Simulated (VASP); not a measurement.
# InSb (F-43m) in VASP: notebook

The runs below take InSb through band structure, optical spectrum, with LDA, r2SCAN, PBE, TB-mBJ.

All numbers are computed with VASP 6.6.1; they aren't measurements. Logs are shortened: lines on timing, memory, paths and dates and some standing lists are left out, and cuts for length are marked.

**Measured values to compare with.**

From “Electronic Structure and Epitaxy of CdTe Shells on InSb Nanowires”, 2021, arxiv:2111.05126, for a bulk crystal of InSb: band gap 0.24 eV.

How close the calculation comes is told below.

## Step 1: The structure

Symmetry: F-43m, No. 216, cubic system. Conventional cell: a = 6.521 Å, b = 6.521 Å, c = 6.521 Å, α = 90.00°, β = 90.00°, γ = 90.00°. Around In (site symmetry -43m) lie 4 Sb at 2.82 Å. Sb (site symmetry -43m) is surrounded by 4 In at 2.82 Å.

## Step 2: Band structure, LDA

The input, INCAR:

```
PREC = Accurate
ENCUT = 520
EDIFF = 1E-7
ISMEAR = 0
SIGMA = 0.03
LREAL = F
LASPH = T
NELM = 80
ALGO = Normal
ISIF = 2
LWAVE = F
LCHARG = F
GGA = CA
NBANDS = 16
```

The input, KPOINTS:

```
regular mesh
0
Gamma
  10 10 10
```

The input, POSCAR:

```
InSb                                    
1.0
    0.0000000000      3.2603245817      3.2603245817
    3.2603245817      0.0000000000      3.2603245817
    3.2603245817      3.2603245817      0.0000000000
  In              Sb            
     1     1
Direct
     0.0000000000000000    0.0000000000000000    0.0000000000000000
     0.2500000000000000    0.2500000000000000    0.2500000000000000
```

The input, KPOINTS_OPT:

```
explicit points
252
Reciprocal
 0.0000000000  0.0000000000  0.0000000000 1
 0.0357142857  0.0000000000  0.0357142857 1
 0.0714285714  0.0000000000  0.0714285714 1
 0.1071428571  0.0000000000  0.1071428571 1
 0.1428571429  0.0000000000  0.1428571429 1
 0.1785714286  0.0000000000  0.1785714286 1
[... 244 lines left out ...]
 0.5127584400  0.0255168800  0.5127584400 1
 0.4872415600 -0.0255168800  0.4872415600 1
```

Potentials or basis: VASP PAW LDA potentials, release 64 (In_d, Sb).

The run is started by

```console
$ cat potpaw_LDA.64/In_d/POTCAR potpaw_LDA.64/Sb/POTCAR > POTCAR
$ mpirun -np 1 vasp_std > vasp.out
```

OUTCAR:

```text
PREC = Accurate
   ENCUT = 520
   EDIFF = 1E-7
   ISMEAR = 0
   LREAL = F
   LASPH = T
   NELM = 80
   ISIF = 2
   GGA = CA

 ion  position               nearest neighbor table
   1  0.000  0.000  0.000-   2 2.82   2 2.82   2 2.82   2 2.82
   2  0.250  0.250  0.250-   1 2.82   1 2.82   1 2.82   1 2.82

  LATTYP: Found a face centered cubic cell.
 ALAT       =     6.5206491634

  Lattice vectors:

 A1 = (   0.0000000000,   3.2603245817,   3.2603245817)
 A2 = (   3.2603245817,   0.0000000000,   3.2603245817)
 A3 = (   3.2603245817,   3.2603245817,   0.0000000000)

Analysis of symmetry for initial positions (statically):
=====================================================================
 Subroutine PRICEL returns:
 Original cell was already a primitive cell.

 Routine SETGRP: Setting up the symmetry group for a
 face centered cubic supercell.

 Subroutine GETGRP returns: Found 24 space group operations
 (whereof 24 operations were pure point group operations)
 out of a pool of 48 trial point group operations.

The static configuration has the point symmetry T_d .

Analysis of symmetry for dynamics (positions and initial velocities):
=====================================================================
 Subroutine PRICEL returns:
 Original cell was already a primitive cell.

 Routine SETGRP: Setting up the symmetry group for a
 face centered cubic supercell.

 Subroutine GETGRP returns: Found 24 space group operations
 (whereof 24 operations were pure point group operations)
 out of a pool of 48 trial point group operations.

The dynamic configuration has the point symmetry T_d .

 Subroutine INISYM returns: Found 24 space group operations
 (whereof 24 operations are pure point group operations),
 and found     1 'primitive' translations

----------------------------------------------------------------------------------------

                                     Primitive cell

  volume of cell :      69.3127

  direct lattice vectors                    reciprocal lattice vectors
     0.000000000  3.260324582  3.260324582    -0.153358964  0.153358964  0.153358964
     3.260324582  0.000000000  3.260324582     0.153358964 -0.153358964  0.153358964
     3.260324582  3.260324582  0.000000000     0.153358964  0.153358964 -0.153358964

  length of vectors
     4.610795241  4.610795241  4.610795241     0.265625517  0.265625517  0.265625517

  position of ions in fractional coordinates (direct lattice)
     0.000000000  0.000000000  0.000000000
     0.250000000  0.250000000  0.250000000

  ion indices of the primitive-cell ions
   primitive index   ion index
                 1           1
                 2           2

----------------------------------------------------------------------------------------

 KPOINTS: regular mesh

Automatic generation of k-mesh.
 Grid dimensions read from file:
 generate k-points for:   10   10   10

 Generating k-lattice:

  Cartesian coordinates                     Fractional coordinates (reciprocal lattice)
    -0.015335896  0.015335896  0.015335896     0.100000000  0.000000000  0.000000000
     0.015335896 -0.015335896  0.015335896     0.000000000  0.100000000  0.000000000
     0.015335896  0.015335896 -0.015335896     0.000000000  0.000000000  0.100000000

  Length of vectors
     0.026562552  0.026562552  0.026562552

  Shift w.r.t. Gamma in fractional coordinates (k-lattice)
     0.000000000  0.000000000  0.000000000

 Subroutine IBZKPT returns following result:
 ===========================================

 Found     47 irreducible k-points:

 Following reciprocal coordinates:
            Coordinates               Weight
  0.000000  0.000000  0.000000      1.000000
  0.100000  0.000000  0.000000      8.000000
  0.200000  0.000000  0.000000      8.000000
  0.300000  0.000000  0.000000      8.000000
  0.400000  0.000000  0.000000      8.000000
  0.500000  0.000000  0.000000      4.000000
[... 16 lines left out ...]
  0.300000  0.300000  0.000000      6.000000
  0.400000  0.300000  0.000000     24.000000
 [... further k-points ...]
   k-points           NKPTS =     47   k-points in BZ     NKDIM =     47   number of bands    NBANDS=     16
   number of dos      NEDOS =    301   number of ions     NIONS =      2
   total plane-waves  NPLWV =  46656
   dimension x,y,z NGX =    36 NGY =   36 NGZ =   36
   dimension x,y,z NGXF=    72 NGYF=   72 NGZF=   72
   ions per type =               1   1
   NGX,Y,Z   is equivalent  to a cutoff of  12.98, 12.98, 12.98 a.u.
   NGXF,Y,Z  is equivalent  to a cutoff of  25.96, 25.96, 25.96 a.u.
 SYSTEM =  unknown system
   PREC   = accura    normal or accurate (medium, high low for compatibility)
   ISTART =      0    job   : 0-new  1-cont  2-samecut
   ICHARG =      2    charge: 1-file 2-atom 10-const
   ISPIN  =      1    spin polarized calculation?
   LNONCOLLINEAR =      F non collinear calculations
   LSORBIT =      F    spin-orbit coupling
   LASPH  =      T    aspherical Exc in radial PAW
   ENCUT  =  520.0 eV  38.22 Ry    6.18 a.u.   8.57  8.57  8.57*2*pi/ulx,y,z
   NELM   =     80;   NELMIN=  2; NELMDL= -5     # of ELM steps
   EDIFF  = 0.1E-06   stopping-criterion for ELM
   LREAL  =      F    real-space projection
   EDIFFG = 0.1E-05   stopping-criterion for IOM
   NSW    =      0    number of steps for IOM
   IBRION =     -1    ionic relax: 0-MD 1-quasi-New 2-CG
   NFREE  =      0    steps in history (QN), initial steepest desc. (CG)
   ISIF   =      2    stress and relaxation
   ISYM   =      2    0-nonsym 1-usesym 2-fastsym
   POTIM  = 0.5000    time-step for ionic-motion
   TEBEG  =    0.0;   TEEND  =   0.0 temperature during run
   PSTRESS=    0.0 pullay stress
   NELECT =      18.0000    total number of electrons
   NUPDOWN=      -1.0000    fix difference up-down
   EMIN   =  10.00;   EMAX   =-10.00  energy-range for DOS
   EFERMI =   0.00;   METHOD = LEGACY
   ISMEAR =     0;   SIGMA  =   0.03  broadening in eV -4-tet -1-fermi 0-gaus
   EFERMI_NEDOS =   21; number of points for ismear=-14 and -15
   IALGO  =     38    algorithm
   IMIX   =      4    mixing-type and parameters
     AMIX     =   0.40;   BMIX     =  1.00
     AMIX_MAG =   1.60;   BMIX_MAG =  1.00
  volume/ion in A,a.u.               =      34.66       233.87
  Fermi-wavevector in a.u.,A,eV,Ry     =   1.044467  1.973757 14.842757  1.090912
  Thomas-Fermi vector in A             =   2.179221
   LORBIT       =      0    0 simple, 1 ext, 2 COOP (PROOUT), +10 PAW based schemes
   GGA     = CA    functional components
   LHFCALC =     F    Hartree Fock is set to
   AEXX    =    0.0000 exact exchange contribution
   IVDW    =     0    specifies the selected vdW correction
   LEPSILON=     F    determine dielectric tensor
   LRPA    =     F    only Hartree local field effects (RPA)
 non-spin polarized calculation
 Gauss-broadening in eV      SIGMA  =   0.03
  energy-cutoff  :      520.00
  volume of cell :       69.31
 maximum number of plane-waves:      1892
 NGX is ok and might be reduce to    36
   NGX = 17   NGY = 17   NGZ = 17

 number of electron      17.9999994 magnetization

 Free energy of the ion-electron system (eV)
  ---------------------------------------------------
  ext. energy  EPLUGINS =         0.00000000
  ---------------------------------------------------
  free energy    TOTEN  =        -8.20695647 eV

  energy without entropy =       -8.20691019  energy(sigma->0) =       -8.20693333

 E-fermi :   4.6953     XC(G=0):  -8.9128

 val. band max:        4.6861299759   @ k =   0.0000   0.0000   0.0000
 cond. band min:       5.0736326638   @ k =   0.5000   0.0000   0.0000
 fundamental gap:      0.3875026879
 Fermi energy:         4.6952669918

 k-point     1 :       0.0000    0.0000    0.0000
  band No.  band energies     occupation
      1      -9.8302      2.00000
      2      -9.8302      2.00000
      3      -9.8302      2.00000
      4      -9.7482      2.00000
      5      -9.7482      2.00000
      6      -5.9660      2.00000
[... 8 lines left out ...]
     15      12.9089      0.00000
     16      12.9089      0.00000

 k-point     2 :       0.1000    0.0000    0.0000
  band No.  band energies     occupation
      1      -9.8347      2.00000
      2      -9.8282      2.00000
      3      -9.8282      2.00000
      4      -9.7484      2.00000
      5      -9.7484      2.00000
      6      -5.8773      2.00000
[... 8 lines left out ...]
     15      12.2682      0.00000
     16      12.2682      0.00000

 k-point     3 :       0.2000    0.0000    0.0000
  band No.  band energies     occupation
      1      -9.8464      2.00000
      2      -9.8232      2.00000
      3      -9.8232      2.00000
      4      -9.7486      2.00000
      5      -9.7486      2.00000
      6      -5.6216      2.00000
[... 8 lines left out ...]
     15      11.8821      0.00000
     16      11.8821      0.00000

 k-point     4 :       0.3000    0.0000    0.0000
  band No.  band energies     occupation
      1      -9.8605      2.00000
      2      -9.8176      2.00000
      3      -9.8176      2.00000
      4      -9.7482      2.00000
      5      -9.7482      2.00000
      6      -5.2395      2.00000
[... 8 lines left out ...]
     15      12.1202      0.00000
     16      12.1202      0.00000
[... 324 lines left out ...]
 k-point    22 :      -0.2000    0.2000    0.0000
  band No.  band energies     occupation
      1      -9.8663      2.00000
      2      -9.8152      2.00000
      3      -9.8125      2.00000
      4      -9.7509      2.00000
      5      -9.7473      2.00000
      6      -5.1048      2.00000
[... 8 lines left out ...]
     15      12.8298      0.00000
     16      13.3448      0.00000

 k-point    23 :       0.3000    0.3000    0.0000
  band No.  band energies     occupation
      1      -9.8827      2.00000
      2      -9.8032      2.00000
      3      -9.8032      2.00000
      4      -9.7596      2.00000
      5      -9.7427      2.00000
      6      -4.9753      2.00000
[... 8 lines left out ...]
     15      13.7730      0.00000
     16      14.1199      0.00000

 k-point    24 :       0.4000    0.3000    0.0000
  band No.  band energies     occupation
      1      -9.8915      2.00000
      2      -9.7990      2.00000
      3      -9.7980      2.00000
      4      -9.7612      2.00000
      5      -9.7420      2.00000
      6      -4.6407      2.00000
[... 8 lines left out ...]
     15      14.1859      0.00000
     16      14.5279      0.00000

 [... further k-points ...]

------------------------ aborting loop because EDIFF is reached ----------------------------------------

  FORCE on cell =-STRESS in cart. coord.  units (eV):
  Direction    XX          YY          ZZ          XY          YZ          ZX
  --------------------------------------------------------------------------------------
  -------------------------------------------------------------------------------------
  Total       -0.5770675     -0.5770675     -0.5770675      0.0000000      0.0000000     -0.0000000
  in kB      -13.3390443    -13.3390443    -13.3390443      0.0000000      0.0000000     -0.0000000
  external PRESSURE =     -13.3390443 kB  Pullay stress =       0.0000000 kB

 VOLUME and BASIS-vectors are now :
 -----------------------------------------------------------------------------
  energy-cutoff  :      520.00
  volume of cell :       69.31
      direct lattice vectors                 reciprocal lattice vectors
     0.000000000  3.260324582  3.260324582    -0.153358964  0.153358964  0.153358964
     3.260324582  0.000000000  3.260324582     0.153358964 -0.153358964  0.153358964
     3.260324582  3.260324582  0.000000000     0.153358964  0.153358964 -0.153358964

 POSITION                                       TOTAL-FORCE (eV/Angst)
 -----------------------------------------------------------------------------------
      0.00000      0.00000      0.00000         0.000000      0.000000      0.000000
      1.63016      1.63016      1.63016        -0.000000     -0.000000     -0.000000
 -----------------------------------------------------------------------------------
    total drift:                                0.000000      0.000000      0.000000

  FREE ENERGIE OF THE ION-ELECTRON SYSTEM (eV)
  ---------------------------------------------------
  free  energy   TOTEN  =        -8.2069564663 eV

  energy  without entropy=       -8.2069101876  energy(sigma->0) =       -8.20693333
```

Run time: 89 s. Hardware: 1 thread of Intel Xeon 6975P-C (Granite Rapids), shared host; peak memory 0.23 GiB.

Results:

| Item | Value |
| --- | --- |
| Free energy | -8.2070 eV |
| Pressure | -1.3 GPa |
| Band gap along the path | none (metal or under the smearing width) |

Levels at the corners of the path, in eV from the Fermi level:
```
point  band 6  band 7  band 8  band 9  band 10  band 11  band 12  band 13
    Γ  -10.66   -0.48   -0.01   -0.01    -0.01     2.90     2.90     2.90
    X   -8.75   -5.90   -2.22   -2.22     1.25     1.27     7.92     7.92
    X   -8.75   -5.90   -2.22   -2.22     1.25     1.27     7.92     7.92
    W   -8.72   -5.80   -2.81   -2.69     3.36     3.90     4.09     4.83
    W   -8.72   -5.80   -2.81   -2.69     3.36     3.90     4.09     4.83
    K   -8.79   -5.78   -3.07   -1.88     1.53     3.58     6.08     6.29
    K   -8.79   -5.78   -3.07   -1.88     1.53     3.58     6.08     6.29
    Γ  -10.66   -0.48   -0.01   -0.01    -0.01     2.90     2.90     2.90
    Γ  -10.66   -0.48   -0.01   -0.01    -0.01     2.90     2.90     2.90
    L   -9.34   -5.60   -0.99   -0.99     0.38     3.75     3.75     5.94
    L   -9.34   -5.60   -0.99   -0.99     0.38     3.75     3.75     5.94
    U   -8.79   -5.78   -3.07   -1.88     1.53     3.58     6.08     6.29
    U   -8.79   -5.78   -3.07   -1.88     1.53     3.58     6.08     6.29
    W   -8.72   -5.80   -2.81   -2.69     3.36     3.90     4.09     4.83
    W   -8.72   -5.80   -2.81   -2.69     3.36     3.90     4.09     4.83
    L   -9.34   -5.60   -0.99   -0.99     0.38     3.75     3.75     5.94
    L   -9.34   -5.60   -0.99   -0.99     0.38     3.75     3.75     5.94
    K   -8.79   -5.78   -3.07   -1.88     1.53     3.58     6.08     6.29
    U   -8.79   -5.78   -3.07   -1.88     1.53     3.58     6.08     6.29
    X   -8.75   -5.90   -2.22   -2.22     1.25     1.27     7.92     7.92
```

Caveat: spin-orbit coupling is left out, which moves the levels of the heavy elements; this crystal is a semiconductor, whose small gap the functional closes, so the metal is an error of the method.

## Step 3: Band structure, r2SCAN

Changes to INCAR since step 2:

```diff
@@ -12,3 +12,4 @@
 LCHARG = F
-GGA = CA
+METAGGA = R2SCAN
+LMIXTAU = T
 NBANDS = 16
```

KPOINTS is that of step 2.

POSCAR is that of step 2.

KPOINTS_OPT is that of step 2.

Potentials or basis: VASP PAW PBE potentials, release 64 (In_d, Sb).

The run is started by

```console
$ cat potpaw_PBE.64/In_d/POTCAR potpaw_PBE.64/Sb/POTCAR > POTCAR
$ mpirun -np 1 vasp_std > vasp.out
```

OUTCAR:

```text
PREC = Accurate
   ENCUT = 520
   EDIFF = 1E-7
   ISMEAR = 0
   LREAL = F
   LASPH = T
   NELM = 80
   ISIF = 2
   METAGGA = R2SCAN

 ion  position               nearest neighbor table
   1  0.000  0.000  0.000-   2 2.82   2 2.82   2 2.82   2 2.82
   2  0.250  0.250  0.250-   1 2.82   1 2.82   1 2.82   1 2.82

  LATTYP: Found a face centered cubic cell.
 ALAT       =     6.5206491634

  Lattice vectors:

[... 641 lines left out ...]
     16      15.2858      0.00000

 [... further k-points ...]

------------------------ aborting loop because EDIFF is reached ----------------------------------------

  FORCE on cell =-STRESS in cart. coord.  units (eV):
  Direction    XX          YY          ZZ          XY          YZ          ZX
  --------------------------------------------------------------------------------------
  -------------------------------------------------------------------------------------
  Total        0.3173878      0.3173878      0.3173878      0.0000000     -0.0000000     -0.0000000
  in kB        7.3364884      7.3364884      7.3364884      0.0000000     -0.0000000     -0.0000000
  external PRESSURE =       7.3364884 kB  Pullay stress =       0.0000000 kB

 VOLUME and BASIS-vectors are now :
 -----------------------------------------------------------------------------
  energy-cutoff  :      520.00
  volume of cell :       69.31
      direct lattice vectors                 reciprocal lattice vectors
     0.000000000  3.260324582  3.260324582    -0.153358964  0.153358964  0.153358964
     3.260324582  0.000000000  3.260324582     0.153358964 -0.153358964  0.153358964
     3.260324582  3.260324582  0.000000000     0.153358964  0.153358964 -0.153358964

 POSITION                                       TOTAL-FORCE (eV/Angst)
 -----------------------------------------------------------------------------------
      0.00000      0.00000      0.00000        -0.000000      0.000000      0.000000
      1.63016      1.63016      1.63016         0.000000     -0.000000     -0.000000
 -----------------------------------------------------------------------------------
    total drift:                               -0.000001     -0.000001     -0.000001

  FREE ENERGIE OF THE ION-ELECTRON SYSTEM (eV)
  ---------------------------------------------------
  free  energy   TOTEN  =       -48.7649755845 eV

  energy  without entropy=      -48.7649745646  energy(sigma->0) =      -48.76497507
```

Wall time 6 min (1 thread of Intel Xeon 6975P-C (Granite Rapids), shared host); peak memory 0.26 GiB.

What came out:

- Free energy: -48.7650 eV
- Pressure: 0.7 GPa
- Band gap on the k mesh: 0.12 eV, direct
- Band gap along the path: 0.12 eV, direct

Levels at the corners of the path, in eV from the valence-band top:
```
point  band 6  band 7  band 8  band 9  band 10  band 11  band 12  band 13
    Γ  -11.00    0.00    0.00    0.00     0.12     3.22     3.22     3.22
    X   -8.97   -5.99   -2.29   -2.29     1.56     1.60     8.62     8.62
    X   -8.97   -5.99   -2.29   -2.29     1.56     1.60     8.62     8.62
    W   -8.93   -5.87   -2.89   -2.75     3.76     4.24     4.61     5.28
    W   -8.93   -5.87   -2.89   -2.75     3.76     4.24     4.61     5.28
    K   -9.01   -5.85   -3.15   -1.94     1.87     3.98     6.68     6.81
    K   -9.01   -5.85   -3.15   -1.94     1.87     3.98     6.68     6.81
    Γ  -11.00    0.00    0.00    0.00     0.12     3.22     3.22     3.22
    Γ  -11.00    0.00    0.00    0.00     0.12     3.22     3.22     3.22
    L   -9.60   -5.68   -1.02   -1.02     0.80     4.10     4.10     6.48
    L   -9.60   -5.68   -1.02   -1.02     0.80     4.10     4.10     6.48
    U   -9.01   -5.85   -3.15   -1.94     1.87     3.98     6.68     6.81
    U   -9.01   -5.85   -3.15   -1.94     1.87     3.98     6.68     6.81
    W   -8.93   -5.87   -2.89   -2.75     3.76     4.24     4.61     5.28
    W   -8.93   -5.87   -2.89   -2.75     3.76     4.24     4.61     5.28
    L   -9.60   -5.68   -1.02   -1.02     0.80     4.10     4.10     6.48
    L   -9.60   -5.68   -1.02   -1.02     0.80     4.10     4.10     6.48
    K   -9.01   -5.85   -3.15   -1.94     1.87     3.98     6.68     6.81
    U   -9.01   -5.85   -3.15   -1.94     1.87     3.98     6.68     6.81
    X   -8.97   -5.99   -2.29   -2.29     1.56     1.60     8.62     8.62
```

Caveat: the PAW data sets were made with another functional, which shifts forces and pressure a little; spin-orbit coupling is left out, which moves the levels of the heavy elements.

## Step 4: Band structure, PBE, spin-orbit coupling, no magnetisation

Changes to INCAR since step 3:

```diff
@@ -12,4 +12,8 @@
 LCHARG = F
-METAGGA = R2SCAN
-LMIXTAU = T
-NBANDS = 16
+LNONCOLLINEAR = T
+MAGMOM = 0 0 0 0 0 0
+LORBIT = 11
+LSORBIT = T
+GGA_COMPAT = F
+GGA = PE
+NBANDS = 30
```

The input, KPOINTS:

```
regular mesh
0
Gamma
  6 6 6
```

POSCAR is that of step 3.

KPOINTS_OPT is that of step 3.

The run is started by

```console
$ cat potpaw_PBE.64/In_d/POTCAR potpaw_PBE.64/Sb/POTCAR > POTCAR
$ mpirun -np 1 vasp_ncl > vasp.out
```

Wall time 9 min (1 thread of Intel Xeon 6975P-C (Granite Rapids), shared host); peak memory 0.4 GiB.

Results (log left out):

- Free energy: -7.0093 eV
- Pressure: 2.3 GPa
- Valence electrons inside the program's atomic spheres: In 11.44; Sb 2.49

(Continued in part 2 of 2.)
